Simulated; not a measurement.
The system is TaCo.

```
Ta Co
1.0
     3.06840    0.00000    0.00000
     0.00000    3.06840    0.00000
     0.00000    0.00000    3.06840
Ta Co
1 1
Cartesian
  0.0000 0.0000 0.0000
  1.5342 1.5342 1.5342
```

The cell comes from a database or a generator and needn't be the stable form of this composition.

* Program: an electronic-structure code
* Task: relaxation of cell and atoms
* Functional: RPBE
* Potentials or basis: built-in PAW
* Cutoff: 420 eV (not typed: the program's choice for these potentials)
* k mesh: 9 × 9 × 9
* Occupations: fermi-dirac, width 0.05 eV
* Spin: collinear spin, ferromagnetic start
* Starting moments: [0.0, 2.0] μB

At the start: volume 14.44 Å³/atom.

Question: How do energy, volume and symmetry change on relaxing?

Answer: It ends after 5 steps and the volume is 14.92 Å³/atom (+3.3 %); space group Pm-3m (No. 221, to 0.05 Å); moment 1.81 μB per cell.

Step by step:
```tsv
step	energy change (eV)	largest force (eV/Å)	volume (Å³)
1	0.0000	0.0000	28.89
2	-0.0079	0.0000	30.57
3	-0.0192	0.0000	29.87
4	-0.0193	0.0000	29.84
5	-0.0200	0.0000	29.84
```

Final structure:
```yaml
crystal:
  lattice:
    - [3.10163, 0.00000, 0.00000]
    - [0.00000, 3.10163, 0.00000]
    - [0.00000, 0.00000, 3.10163]
  atoms:
    - { symbol: Ta, position: [0.00000, 0.00000, 0.00000] }
    - { symbol: Co, position: [0.50000, 0.50000, 0.50000] }
```

Caveat: the plane-wave basis is chosen anew once the cell has moved, so the energies of steps on either side of that aren't comparable; the PAW data sets come from PBE, with cores solved anew for the run's functional, which leaves a small shift of forces and pressure.

Timing: the RPBE cell relaxation behind this (2 atoms in its input) needed 28 s on 2 threads of Intel Xeon at 2.5 GHz (Skylake/Cascade Lake), with a peak memory of 0.36 GiB. Launch command: `dft run input.yaml --threads 2 --pin off --max-ram 5632MiB --backend cpu --events-out ev --progress --plain --runs-dir out`. The host was shared, so the time is rough. The program was a development build.
